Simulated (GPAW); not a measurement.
# TiNCl (Pmmn) in GPAW: reference runs

How does TiNCl come out in PBE? The cell is run as given.

Everything below comes from runs of GPAW 26.7.0. Logs are shortened: lines on timing, memory, paths and dates and some standing lists are left out, and cuts for length are marked. The log counts tension as positive stress, the text compression.

## 1. Starting point

The structure is orthorhombic, space group Pmmn (No. 59). The conventional cell has a = 3.258 Å, b = 3.937 Å, c = 7.803 Å, α = 90.00°, β = 90.00°, γ = 90.00°. Around Ti (site symmetry mm2) lie 4 N at 2.01 Å. Around Cl (site symmetry mm2) lie 2 Ti at 2.42 Å. N (site symmetry mm2) is surrounded by 4 Ti at 2.01 Å.

## 2. Single point, PBE

File run.py:

```python
from ase import Atoms
from ase.dft.bandgap import bandgap
from ase.io import write
from ase.units import Bohr, GPa
from gpaw import GPAW, PW
from gpaw.elf import elf_from_dft_calculation

atoms = Atoms(['Ti', 'Ti', 'Cl', 'Cl', 'N', 'N'],
              cell=[[3.258, 0.0, 0.0],
                    [0.0, 3.937, 0.0],
                    [0.0, 0.0, 7.803]],
              scaled_positions=[[0.5, 0.0, 0.9],
                                [0.0, 0.5, 0.1],
                                [0.0, 0.0, 0.67],
                                [0.5, 0.5, 0.33],
                                [0.0, 0.0, 0.05],
                                [0.5, 0.5, 0.95]],
              pbc=True)

calc = GPAW(mode=PW(800),
            xc='PBE',
            kpts={'size': (8, 7, 4), 'gamma': True},
            occupations={'name': 'fermi-dirac', 'width': 0.05},
            nbands=43,
            convergence={'density': 1e-05, 'energy': 1e-05},
            maxiter=150,
            txt='gpaw.txt')
atoms.calc = calc
energy = atoms.get_potential_energy()
forces = atoms.get_forces()
stress = atoms.get_stress()
calc.write('gs.gpw')
write('result.traj', atoms)
print(f'Energy: {energy:.6f} eV')
print('Forces (eV/A):')
print(forces.round(4))
print('Stress (GPa):', (stress / GPa).round(3))
print('Fermi level:', round(calc.get_fermi_level(), 4), 'eV')
print(f'Gap: {bandgap(calc)[0]:.4f} eV, direct: {bandgap(calc, direct=True)[0]:.4f} eV')

# fields on the real-space grid
write('density.cube', atoms, data=calc.get_pseudo_density() * Bohr**3)
write('potential.cube', atoms, data=calc.get_electrostatic_potential())
write('elf.cube', atoms, data=elf_from_dft_calculation(calc).data)
```

Potentials or basis: GPAW PAW data sets (gpaw-data 1.2.1), pw.

Started as:

```
OMP_NUM_THREADS=1 python run.py
```

gpaw.txt:

```text
__  _  _
 | _ |_)|_||  |
 |__||  | ||/\| - 26.7.0

Input parameters:
  mode=PW(ecut=800.0),
  convergence={'density': 1e-05, 'energy': 1e-05},
  kpts=MonkhorstPack(size=(8, 7, 4), gamma=True),
  maxiter=150,
  nbands=43,
  occupations=Occupations(name='fermi-dirac', width=0.05),
  xc=XC(name='PBE')

Diagonalizing LCAO Hamiltonian
Converting LCAO to pw mode
   .-------.
  /|  N    |
 * |       |
 | | Ti    |
 | |       |
 Cl|       |
 | |       |
 | |       |
 | |  Cl   |
 | |       |
 |Ti-------.
 N/       /
 *-------*

Atoms  # Å, Bohr magnetons
|   | symbol |        x |        y |        z |    initial magnetic moments |
|---|--------|----------|----------|----------|-----------------------------|
| 0 |     Ti | 1.629000 | 0.000000 | 7.022700 | ( 0.0000,  0.0000,  0.0000) |
| 1 |     Ti | 0.000000 | 1.968500 | 0.780300 | ( 0.0000,  0.0000,  0.0000) |
| 2 |     Cl | 0.000000 | 0.000000 | 5.228010 | ( 0.0000,  0.0000,  0.0000) |
| 3 |     Cl | 1.629000 | 1.968500 | 2.574990 | ( 0.0000,  0.0000,  0.0000) |
| 4 |      N | 0.000000 | 0.000000 | 0.390150 | ( 0.0000,  0.0000,  0.0000) |
| 5 |      N | 1.629000 | 1.968500 | 7.412850 | ( 0.0000,  0.0000,  0.0000) |

Unit cell  # Å
| periodic |        x |        y |        z |  lengths |    angles |
|----------|----------|----------|----------|----------|-----------|
|      yes | 3.258000 | 0.000000 | 0.000000 | 3.258000 | 90.000000 |
|      yes | 0.000000 | 3.937000 | 0.000000 | 3.937000 | 90.000000 |
|      yes | 0.000000 | 0.000000 | 7.803000 | 7.803000 | 90.000000 |

Number of symmetries: 4
Symmetry operations  # r_c * U_cc + t_c -> r_c
|   | kind |            matrix            |
|---|------|------------------------------|
| 0 |  E   |  1, 0, 0,  0, 1, 0,  0, 0, 1 |
| 1 |  σ   |  1, 0, 0,  0,-1, 0,  0, 0, 1 |
| 2 |  σ   | -1, 0, 0,  0, 1, 0,  0, 0, 1 |
| 3 |  C2  | -1, 0, 0,  0,-1, 0,  0, 0, 1 |

BZ-sampling:
  Number of BZ points: 224
  Number of IBZ points: 60

  Monkhorst-Pack size: [8, 7, 4]
  Monkhorst-Pack shift: [0.0625, 0.0, 0.125]

K-points  # in reciprocal-cell coordinates
|     |                                coordinates |     weight |
|-----|--------------------------------------------|------------|
|   0 | (  0.00000000,   0.00000000,   0.00000000) | 0.00446429 |
|   1 | (  0.00000000,   0.00000000,   0.25000000) | 0.00892857 |
|   2 | (  0.00000000,   0.00000000,   0.50000000) | 0.00446429 |
|   3 | (  0.00000000,   0.14285714,   0.00000000) | 0.00892857 |
|   4 | (  0.00000000,   0.14285714,   0.25000000) | 0.01785714 |
|   5 | (  0.00000000,   0.14285714,   0.50000000) | 0.00892857 |
|   6 | (  0.00000000,   0.28571429,   0.00000000) | 0.00892857 |
|   7 | (  0.00000000,   0.28571429,   0.25000000) | 0.01785714 |
|   8 | (  0.00000000,   0.28571429,   0.50000000) | 0.00892857 |
|   9 | (  0.00000000,   0.42857143,   0.00000000) | 0.00892857 |
| ... |                                            |            |
|  59 | (  0.50000000,   0.42857143,   0.50000000) | 0.00892857 |

Plane wave coefficients: 5179
Cutoff: 800.0 eV

Spin-components: 1 (collinear spins)
Bands:           43
Projectors:      32
Spin-degeneracy: 2
Datatype:        complex128

Parallelization:
  kpt:    1
  domain: 1
  band:   1

Density:
  Valence electrons: 48.0
  Components: 1
  Grid points: [24 27 54]
  Charge: 0.0  # |e|

Potential:
  Grid points: [24 27 54]

species:
  Ti:
    name:    Titanium
    Z:       22.0
    valence: 12
    core:    10
    charge:  0.0  # [|e|]
    compensation charges:
      type: gauss
      rc: 0.38  # [Å]
      lmax: 2
    cutoffs:
      filter: 2.23  # [Å]
      core: 1.02  # [Å]
    projectors
    | kind |    occ | energy [eV] | rcut [Å] |
    |------|--------|-------------|----------|
    |   3s |  2.000 |     -62.623 |    1.270 |
    |   4s |  2.000 |      -4.466 |    1.270 |
    |   3p |  6.000 |     -38.862 |    1.058 |
    |   4p |  0.000 |      -1.466 |    1.058 |
    |   3d |  2.000 |      -4.258 |    1.058 |
    |    d |        |      22.953 |    1.058 |

    Using partial waves for Ti as LCAO basis

  Cl:
    name:    Chlorine
    Z:       17.0
    valence: 7
    core:    10
    charge:  0.0  # [|e|]
    compensation charges:
      type: gauss
      rc: 0.25  # [Å]
      lmax: 2
    cutoffs:
      filter: 1.40  # [Å]
      core: 1.49  # [Å]
    projectors
    | kind |    occ | energy [eV] | rcut [Å] |
    |------|--------|-------------|----------|
    |   3s |  2.000 |     -20.689 |    0.794 |
    |   3p |  5.000 |      -8.594 |    0.794 |
    |    s |        |       6.523 |    0.794 |
    |    p |        |      18.617 |    0.794 |
    |    d |        |       0.000 |    0.794 |

    Using partial waves for Cl as LCAO basis

  N:
    name:    Nitrogen
    Z:       7.0
    valence: 5
    core:    2
    charge:  0.0  # [|e|]
    compensation charges:
      type: gauss
      rc: 0.18  # [Å]
      lmax: 2
    cutoffs:
      filter: 1.11  # [Å]
      core: 0.96  # [Å]
    projectors
    | kind |    occ | energy [eV] | rcut [Å] |
    |------|--------|-------------|----------|
    |   2s |  2.000 |     -18.583 |    0.603 |
    |   2p |  3.000 |      -7.089 |    0.529 |
    |    s |        |       8.629 |    0.603 |
    |    p |        |      20.123 |    0.529 |
    |    d |        |       0.000 |    0.577 |

    Using partial waves for N as LCAO basis

Reference energy: -74521.370363  # eV

eigensolver:
  PPCG
  Converge bands: occupied
  niter=2

density mixing:
  MSR1-Mixer
  Pratt-step length: 0.05
  Maximum mixing coefficient: 0.75
  Old densities: 10
  SVD Regularization: 0.005
  Good broyden scale: 1.0
  Trust region scale: 1.0
  Backstep threshold: 4.0
  History deletion threshold: 6.0
  Fourier metric: weight=20.0, sigma=0.015

occupation numbers:
  Fermi-Dirac:
    width: 0.0500  # eV

poisson solver:
  ecut: 6400.0  # eV

xc functional:
  name: PBE with 2 nearest neighbor stencil

convergence criteria:
- Maximum integral of absolute [dens]ity change: 1e-05 electrons / valence electron
- Maximum [total energy] change in last 3 cyles: 1e-05 eV / valence electron
- Maximum integral of absolute [eigenst]ate change: 4e-08 eV^2 / valence electron
maximum number of iterations: 150

SCF iterations
|iter     | |      energy | eigst |  dens |
|---------|-|-------------|-------|-------|
|iter:   1| |  -50.434336 | +0.06 |       |
|iter:   2| |  -47.887288 | -1.59 | -0.87 |
|iter:   3| |  -43.607421 | -0.65 | -0.94 |
|iter:   4| |  -43.100691 | -1.60 | -1.34 |
|iter:   5| |  -43.085400 | -2.62 | -1.67 |
|iter:   6| |  -43.087202 | -3.03 | -1.95 |
|iter:   7| |  -43.076971 | -3.42 | -2.25 |
|iter:   8| |  -43.077275 | -4.54 | -2.94 |
|iter:   9| |  -43.076943c| -5.07 | -3.02 |
|iter:  10| |  -43.076952c| -6.30 | -3.66 |
|iter:  11| |  -43.076953c| -7.04 | -4.02 |
|iter:  12| |  -43.076953c| -7.97c| -4.69 |
|iter:  13| |  -43.076953c| -8.03c| -4.99 |
|iter:  14| |  -43.076953c| -8.48c| -5.47c|

Converged in 14 steps
Energy contributions relative to reference atoms: (reference = -74521.370363)

Energy contributions:
  Kinetic:          46.083244
  Coulomb:         -51.786579
  Zero:              0.585044
  External:          0.000000
  Xc:              -37.958636
  Entropy:          -0.000051
  Spinorbit:         0.000000
  ----------------------------
  Free energy:     -43.076978
  Extrapolated:    -43.076953

dipole moment: (-30.751565, -37.160501, 0.000010)  # |e|*Ang

Fermi level: 4.768
Eigenvalues  # (at kpt = [0.000, 0.000, 0.000])
| band index |      eig [eV] | occ [0-2] |
|------------|---------------|-----------|
|          0 |       -52.869 |     2.000 |
|        ... |               |           |
|         16 |         1.432 |     2.000 |
|         17 |         1.776 |     2.000 |
|         18 |         1.787 |     2.000 |
|         19 |         2.056 |     2.000 |
|         20 |         2.407 |     2.000 |
|         21 |         2.687 |     2.000 |
|         22 |         3.570 |     2.000 |
|         23 |         4.457 |     1.996 |
|         24 |         5.080 |     0.004 |
|         25 |         6.142 |     0.000 |
|         26 |         6.633 |     0.000 |
|         27 |         6.667 |     0.000 |
|         28 |         6.753 |     0.000 |
|         29 |         7.357 |     0.000 |
|         30 |         8.794 |     0.000 |
|         31 |         8.907 |     0.000 |
|        ... |               |           |
|         42 |        16.543 |     0.000 |

Gap: 0.623 eV
Transition (v -> c):
  (s=0, k=0, n=23, [0.00, 0.00, 0.00]) -> (s=0, k=0, n=24, [0.00, 0.00, 0.00])
No difference between direct/indirect transitions

Forces  # eV/Ang
|       x |       y |        z |
|---------|---------|----------|
| 0.00000 | 0.00000 |  0.45558 |  # Ti   0
| 0.00000 | 0.00000 | -0.45557 |  # Ti   1
| 0.00000 | 0.00000 | -0.41824 |  # Cl   2
| 0.00000 | 0.00000 |  0.41831 |  # Cl   3
| 0.00000 | 0.00000 | -0.01392 |  # N    4
| 0.00000 | 0.00000 |  0.01379 |  # N    5

Stress tensor  # eV/Ang^3
|         x |         y |         z |
|-----------|-----------|-----------|
| -0.015406 |  0.000000 |  0.000000 |
|  0.000000 | -0.011384 |  0.000000 |
|  0.000000 |  0.000000 | -0.022854 |

# Writing to gs.gpw (mode='')
```

It took 4.7 min on 1 thread of Arm Neoverse V2, shared host; peak memory 0.49 GiB.

What came out:

```
Free energy            : -43.0770 eV
Pressure               : 2.7 GPa
Largest force          : 0.456 eV/Å
Band gap on the k mesh : 0.62 eV, direct
```

Forces on the atoms (eV/Å):
```
Ti   0.000  0.000  0.456
Ti   0.000  0.000 -0.456
Cl   0.000  0.000 -0.418
Cl   0.000  0.000  0.418
N    0.000  0.000 -0.014
N    0.000  0.000  0.014
```

Caveat: an odd mesh through Γ misses points on the zone boundary, where band edges often lie.
